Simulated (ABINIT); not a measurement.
# AlP (F-43m) in ABINIT: single point with PBE

Aim: the single point of AlP with PBE.

Program: ABINIT 10.8.3 (patched build). These are calculated values, not measurements. Logs are shortened: lines on timing, memory, paths and dates and some standing lists are left out, and cuts for length are marked. The log counts tension as positive stress, the text compression.

**Experimental background.**

From a printed reference work, data compilation, for a bulk crystal of AlP at 4.2 K: band gap 2.505 eV (indirect).

The runs below are set against these values where they give the same quantity.

## 1. Starting point

It takes space group F-43m (No. 216, cubic). The conventional cell has a = 5.451 Å, b = 5.451 Å, c = 5.451 Å, α = 90.00°, β = 90.00°, γ = 90.00°. Around P (site symmetry -43m) lie 4 Al at 2.36 Å. Al (site symmetry -43m) has 4 P at 2.36 Å as nearest neighbours.

## 2. Single point, PBE

File run.abi:

```
pp_dirpath "./"
pseudos "15_P_5_1.8_1.9_pbe_n_v1.0.psp8, 13_Al_3_1.9_1.9_pbe_n_v1.0.psp8"

acell 3.8544390642 3.8544390642 3.8544390642 Angstrom
rprim
     0.0000000000     0.7071067812     0.7071067812
     0.7071067812     0.0000000000     0.7071067812
     0.7071067812     0.7071067812     0.0000000000
ntypat 2
znucl 15 13
natom 2
typat 1 2
xred
     0.7500000000     0.7500000000     0.7500000000
     0.0000000000     0.0000000000     0.0000000000

ecut 14.0

kptopt 1
ngkpt 6 6 6
nshiftk 1
shiftk 0.0 0.0 0.0

ixc 11

nband 6
occopt 1

nstep 100
tolvrs 1.0e-10
diemac 6.0

iomode 3
prtwf 0
prteig 0
prtebands 0
enunit 2
prtvol 2
prtden 1
prtvha 1
prtvclmb 1
prtpot 1
prtelf 1
```

Potentials or basis: SPMS NC PBE v1.0.

The run is started by

```bash
mpirun --bind-to none -np 8 abinit run.abi > log 2>&1
```

run.abo:

```text
.Version 10.8.3 of ABINIT
 Symmetries : space group F-4 3 m (#216); Bravais cF (face-center cubic)
================================================================================
 Values of the parameters that define the memory need of the present run
     intxc =       0    ionmov =       0      iscf =       7    lmnmax =       6
     lnmax =       6     mgfft =      27  mpssoang =       3    mqgrid =    3001
     natom =       2  nloc_mem =       1    nspden =       1   nspinor =       1
    nsppol =       1      nsym =      24    n1xccc =    2501    ntypat =       2
    occopt =       1   xclevel =       2
       mpw =         693          nfft =       19683          nkpt =          16
================================================================================
================================================================================

--------------------------------------------------------------------------------
------------- Echo of variables that govern the present computation ------------
--------------------------------------------------------------------------------
 -outvars: echo values of preprocessed input variables --------
            acell      7.2838342003E+00  7.2838342003E+00  7.2838342003E+00 Bohr
              amu      3.09737620E+01  2.69815390E+01
           diemac      6.00000000E+00
             ecut      1.40000000E+01 Hartree
           enunit           2
              ixc          11
         kptrlatt        6    0    0      0    6    0      0    0    6
          kptrlen      4.37030052E+01
            natom           2
            nband           6
            ngfft          27      27      27
             nkpt          16
            nstep         100
             nsym          24
           ntypat           2
        prtebands           0
           prteig           0
           prtelf           1
           prtpot           1
         prtvclmb           1
           prtvha           1
           prtvol           2
            prtwf           0
            rprim      0.0000000000E+00  7.0710678120E-01  7.0710678120E-01
                       7.0710678120E-01  0.0000000000E+00  7.0710678120E-01
                       7.0710678120E-01  7.0710678120E-01  0.0000000000E+00
          spgroup         216
           tolvrs      1.00000000E-10
            typat      1  2
           xangst      4.0882500000E+00  4.0882500000E+00  4.0882500000E+00
                       0.0000000000E+00  0.0000000000E+00  0.0000000000E+00
            xcart      7.7256728343E+00  7.7256728343E+00  7.7256728343E+00
                       0.0000000000E+00  0.0000000000E+00  0.0000000000E+00
             xred      7.5000000000E-01  7.5000000000E-01  7.5000000000E-01
                       0.0000000000E+00  0.0000000000E+00  0.0000000000E+00
            znucl       15.00000   13.00000

================================================================================

 chkinp: Checking input parameters for consistency.

================================================================================
== DATASET  1 ==================================================================

--- !DatasetInfo
iteration_state: {dtset: 1, }
dimensions: {natom: 2, nkpt: 16, mband: 6, nsppol: 1, nspinor: 1, nspden: 1, mpw: 693, }
cutoff_energies: {ecut:  14.0, pawecutdg:  -1.0, }
electrons: {nelect:   8.00000000E+00, charge:   0.00000000E+00, occopt:   1.00000000E+00, tsmear:   1.00000000E-02, }
meta: {optdriver: 0, ionmov: 0, optcell: 0, iscf: 7, paral_kgb: 0, }
...

 Exchange-correlation functional for the present dataset will be:
  GGA: Perdew-Burke-Ernzerhof functional - ixc=11
  J.P.Perdew, K.Burke, M.Ernzerhof, PRL 77, 3865 (1996)

 Real(R)+Recip(G) space primitive vectors, cartesian coordinates (Bohr,Bohr^-1):
 R(1)=  0.0000000  5.1504486  5.1504486  G(1)= -0.0970789  0.0970789  0.0970789
 R(2)=  5.1504486  0.0000000  5.1504486  G(2)=  0.0970789 -0.0970789  0.0970789
 R(3)=  5.1504486  5.1504486  0.0000000  G(3)=  0.0970789  0.0970789 -0.0970789
 Unit cell volume ucvol=  2.7325314E+02 bohr^3
 Angles (23,13,12)=  6.00000000E+01  6.00000000E+01  6.00000000E+01 degrees

[... 145 lines left out ...]
    1     -0.00000000000000    -0.00000000000000     0.00000000000000
    2      0.00000000000000     0.00000000000000    -0.00000000000000
 frms,max,avg= 4.8260366E-28 7.5609462E-28   0.000E+00  0.000E+00  0.000E+00 e/A
 length scales=  7.283834200338  7.283834200338  7.283834200338 bohr
              =  3.854439064200  3.854439064200  3.854439064200 angstroms
 Fermi (or HOMO) energy (hartree) =   0.11633   Average Vxc (hartree)=  -0.33370
 Eigenvalues (hartree) for nkpt=  16  k points:
 kpt#   1, nband=  6, wtk=  0.00463, kpt=  0.0000  0.0000  0.0000 (reduced coord)
  -0.30769    0.11633    0.11633    0.11633    0.23872    0.28437
 kpt#   2, nband=  6, wtk=  0.03704, kpt=  0.1667  0.0000  0.0000 (reduced coord)
  -0.29648    0.04735    0.10740    0.10740    0.25034    0.30044
 kpt#   3, nband=  6, wtk=  0.03704, kpt=  0.3333  0.0000  0.0000 (reduced coord)
  -0.26730   -0.04370    0.09367    0.09367    0.22913    0.30213
 kpt#   4, nband=  6, wtk=  0.01852, kpt=  0.5000  0.0000  0.0000 (reduced coord)
  -0.24557   -0.08778    0.08814    0.08814    0.22033    0.29360
 kpt#   5, nband=  6, wtk=  0.02778, kpt=  0.1667  0.1667  0.0000 (reduced coord)
  -0.29271    0.05394    0.08876    0.08876    0.24867    0.28941
 kpt#   6, nband=  6, wtk=  0.11111, kpt=  0.3333  0.1667  0.0000 (reduced coord)
  -0.26905   -0.01653    0.06706    0.07294    0.24159    0.29913
 kpt#   7, nband=  6, wtk=  0.11111, kpt=  0.5000  0.1667  0.0000 (reduced coord)
  -0.24114   -0.07463    0.04249    0.07203    0.23858    0.30381
 kpt#   8, nband=  6, wtk=  0.11111, kpt= -0.3333  0.1667  0.0000 (reduced coord)
  -0.24900   -0.05997    0.03412    0.08595    0.25425    0.30519
 kpt#   9, nband=  6, wtk=  0.05556, kpt= -0.1667  0.1667  0.0000 (reduced coord)
  -0.27898    0.00401    0.05628    0.10503    0.27666    0.30237
 kpt#  10, nband=  6, wtk=  0.02778, kpt=  0.3333  0.3333  0.0000 (reduced coord)
  -0.25288   -0.03164    0.05242    0.05242    0.19777    0.23367
 kpt#  11, nband=  6, wtk=  0.11111, kpt=  0.5000  0.3333  0.0000 (reduced coord)
  -0.22933   -0.06483    0.01435    0.04814    0.19992    0.26006
 kpt#  12, nband=  6, wtk=  0.05556, kpt= -0.3333  0.3333  0.0000 (reduced coord)
  -0.22715   -0.06414   -0.01412    0.06207    0.22035    0.35217
 kpt#  13, nband=  6, wtk=  0.01389, kpt=  0.5000  0.5000  0.0000 (reduced coord)
  -0.22105   -0.07943    0.03857    0.03857    0.17391    0.20722
 kpt#  14, nband=  6, wtk=  0.11111, kpt=  0.5000  0.3333  0.1667 (reduced coord)
  -0.24418   -0.04669    0.01748    0.05754    0.25819    0.29459
 kpt#  15, nband=  6, wtk=  0.11111, kpt= -0.3333  0.3333  0.1667 (reduced coord)
  -0.22713   -0.06770    0.00073    0.04304    0.26534    0.29964
 kpt#  16, nband=  6, wtk=  0.05556, kpt= -0.3333  0.5000  0.1667 (reduced coord)
  -0.21967   -0.06952    0.00879    0.01769    0.23820    0.27534
 Fermi (or HOMO) energy (eV) =   3.16557   Average Vxc (eV)=  -9.08046
 Eigenvalues (   eV  ) for nkpt=  16  k points:
 kpt#   1, nband=  6, wtk=  0.00463, kpt=  0.0000  0.0000  0.0000 (reduced coord)
  -8.37255    3.16557    3.16557    3.16557    6.49598    7.73811
 kpt#   2, nband=  6, wtk=  0.03704, kpt=  0.1667  0.0000  0.0000 (reduced coord)
  -8.06757    1.28856    2.92239    2.92239    6.81208    8.17532
 kpt#   3, nband=  6, wtk=  0.03704, kpt=  0.3333  0.0000  0.0000 (reduced coord)
  -7.27369   -1.18915    2.54900    2.54900    6.23490    8.22149
 kpt#   4, nband=  6, wtk=  0.01852, kpt=  0.5000  0.0000  0.0000 (reduced coord)
  -6.68226   -2.38867    2.39849    2.39849    5.99559    7.98919
 kpt#   5, nband=  6, wtk=  0.02778, kpt=  0.1667  0.1667  0.0000 (reduced coord)
  -7.96499    1.46778    2.41518    2.41518    6.76661    7.87522
 kpt#   6, nband=  6, wtk=  0.11111, kpt=  0.3333  0.1667  0.0000 (reduced coord)
  -7.32127   -0.44979    1.82482    1.98489    6.57395    8.13964
 kpt#   7, nband=  6, wtk=  0.11111, kpt=  0.5000  0.1667  0.0000 (reduced coord)
  -6.56175   -2.03084    1.15633    1.95993    6.49208    8.26722
 kpt#   8, nband=  6, wtk=  0.11111, kpt= -0.3333  0.1667  0.0000 (reduced coord)
  -6.77554   -1.63179    0.92851    2.33882    6.91839    8.30459
 kpt#   9, nband=  6, wtk=  0.05556, kpt= -0.1667  0.1667  0.0000 (reduced coord)
  -7.59131    0.10922    1.53146    2.85796    7.52841    8.22798
 kpt#  10, nband=  6, wtk=  0.02778, kpt=  0.3333  0.3333  0.0000 (reduced coord)
  -6.88124   -0.86106    1.42643    1.42643    5.38152    6.35842
 kpt#  11, nband=  6, wtk=  0.11111, kpt=  0.5000  0.3333  0.0000 (reduced coord)
  -6.24030   -1.76408    0.39059    1.30999    5.43997    7.07671
 kpt#  12, nband=  6, wtk=  0.05556, kpt= -0.3333  0.3333  0.0000 (reduced coord)
  -6.18116   -1.74540   -0.38431    1.68895    5.99610    9.58301
 kpt#  13, nband=  6, wtk=  0.01389, kpt=  0.5000  0.5000  0.0000 (reduced coord)
  -6.01511   -2.16141    1.04950    1.04950    4.73234    5.63878
 kpt#  14, nband=  6, wtk=  0.11111, kpt=  0.5000  0.3333  0.1667 (reduced coord)
  -6.64461   -1.27056    0.47579    1.56576    7.02575    8.01615
 kpt#  15, nband=  6, wtk=  0.11111, kpt= -0.3333  0.3333  0.1667 (reduced coord)
  -6.18049   -1.84209    0.01994    1.17129    7.22022    8.15357
 kpt#  16, nband=  6, wtk=  0.05556, kpt= -0.3333  0.5000  0.1667 (reduced coord)
  -5.97751   -1.89164    0.23915    0.48137    6.48181    7.49229
 Total charge density [el/Bohr^3]
)     Maximum=    1.2301E-01  at reduced coord.    0.8148    0.8148    0.8519
)Next maximum=    1.2301E-01  at reduced coord.    0.5185    0.8148    0.8519
)     Minimum=    4.1997E-04  at reduced coord.    0.0000    0.0000    0.0000
)Next minimum=    1.8477E-03  at reduced coord.    0.0370    0.0000    0.0000
   Integrated=    8.0000E+00

--- !EnergyTerms
iteration_state     : {dtset: 1, }
comment             : Components of total free energy in Hartree
kinetic             :  3.40607267218125E+00
hartree             :  9.20023523205786E-01
xc                  : -3.14651268566022E+00
Ewald energy        : -8.73435525359479E+00
psp_core            :  5.64727985657030E-01
local_psp           : -3.57749793476845E+00
non_local_psp       :  1.28745279129501E+00
total_energy        : -9.28008890168439E+00
total_energy_eV     : -2.52524083500776E+02
band_energy         : -3.79868080062923E-01
...

 Cartesian components of stress tensor (hartree/bohr^3)
  sigma(1 1)= -8.35651533E-05  sigma(3 2)=  0.00000000E+00
  sigma(2 2)= -8.35651533E-05  sigma(3 1)=  0.00000000E+00
  sigma(3 3)= -8.35651533E-05  sigma(2 1)=  0.00000000E+00

-Cartesian components of stress tensor (GPa)         [Pressure=  2.4586E+00 GPa]
- sigma(1 1)= -2.45857169E+00  sigma(3 2)=  0.00000000E+00
- sigma(2 2)= -2.45857169E+00  sigma(3 1)=  0.00000000E+00
- sigma(3 3)= -2.45857169E+00  sigma(2 1)=  0.00000000E+00

== END DATASET(S) ==============================================================
================================================================================

 -outvars: echo values of variables after computation  --------
            acell      7.2838342003E+00  7.2838342003E+00  7.2838342003E+00 Bohr
           etotal     -9.2800889017E+00
            fcart     -4.9012331046E-30 -4.9012331046E-30  1.4703699314E-29
                       4.9012331046E-30  4.9012331046E-30 -1.4703699314E-29
            rprim      0.0000000000E+00  7.0710678120E-01  7.0710678120E-01
                       7.0710678120E-01  0.0000000000E+00  7.0710678120E-01
                       7.0710678120E-01  7.0710678120E-01  0.0000000000E+00
           strten     -8.3565153261E-05 -8.3565153261E-05 -8.3565153261E-05
                       0.0000000000E+00  0.0000000000E+00  0.0000000000E+00
           xangst      4.0882500000E+00  4.0882500000E+00  4.0882500000E+00
                       0.0000000000E+00  0.0000000000E+00  0.0000000000E+00
             xred      7.5000000000E-01  7.5000000000E-01  7.5000000000E-01
                       0.0000000000E+00  0.0000000000E+00  0.0000000000E+00
 Calculation completed.
```

Run time: 1.9 s. Hardware: 8 MPI ranks of AMD EPYC 7R43 (Zen 3), shared host; peak memory 0.48 GiB.

Results:

```yaml
Free_energy: -252.5241 eV
Pressure: 2.5 GPa
Band_gap_on_the_k_mesh: 1.57 eV, indirect (least direct gap 3.33 eV)
Valence_electrons_inside_the_program's_atomic_spheres: P 2.84; Al 0.88
```

## 3. Against experiment

Step 2. Against the measured gap of AlP, 2.505 eV (indirect; 4.2 K; a printed reference work, data compilation), the calculated 1.57 eV is off by -0.94 eV. The value is that of PBE on a finite k mesh, which can miss the band edges, without temperature or zero-point motion. Semilocal functionals fall short of measured gaps as a rule.
